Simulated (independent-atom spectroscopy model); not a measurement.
## SrFeO₂: photoelectron survey

Material: SrFeO₂, density 5.264 g/cm³ (from a cell in the Crystallography Open Database). Peak areas are calculated for a homogeneous solid (computed cross sections, dipole angular factors, TPP-2M paths, tabulated binding energies of the elements, no chemical shifts). The TPP-2M gap parameter is set to 0, which shortens the paths if the solid is an insulator. At this photon energy non-dipole terms are ignored and TPP-2M is extrapolated. Listed are full shells bound by more than 14 eV, with kinetic energy above 150 eV and area above 1 % of the strongest (a doublet is listed only if both partners pass the cuts on binding and kinetic energy, and then whole if its stronger partner passes 1 %); Auger lines and the 2s levels of N, O and F are left out, and shallow levels are bands in real solids.

Input settings:

```yaml
task: "xps"
elements: ["Sr", "Fe", "O"]
counts: [1, 1, 2]
density: 5.264   # g/cm^3
photon_energy: 9251.7   # eV
source_analyser_angle: 54.7   # deg
valence_electrons: 22
tpp_gap_parameter: 0.0   # eV
```

Conditions: photon energy 9251.7 eV, 54.7° between source and analyser.

```tsv
binding energy (eV)	assignment	relative intensity
20.1	Sr 4p3/2	1.1
21.6	Sr 4p1/2	0.65
38.9	Sr 4s	1.9
52.7	Fe 3p	1.9
91.3	Fe 3s	3.4
270.0	Sr 3p3/2	9.5
280.3	Sr 3p1/2	5.4
358.7	Sr 3s	12.5
532.0	O 1s	6.6
706.8	Fe 2p3/2	8.8
719.9	Fe 2p1/2	4.7
844.6	Fe 2s	22.3
1940.0	Sr 2p3/2	54.4
2007.0	Sr 2p1/2	30.5
2216.0	Sr 2s	60.9
7112.0	Fe 1s	100.0
```

Problem. How do the shares of the listed intensity compare with the atomic fractions?

Solution. Sr: 54.5 % of the intensity, 25.0 % of the atoms; Fe: 43.5 % of the intensity, 25.0 % of the atoms; O: 2.0 % of the intensity, 50.0 % of the atoms. Subshell cross sections and mean free paths differ from peak to peak.
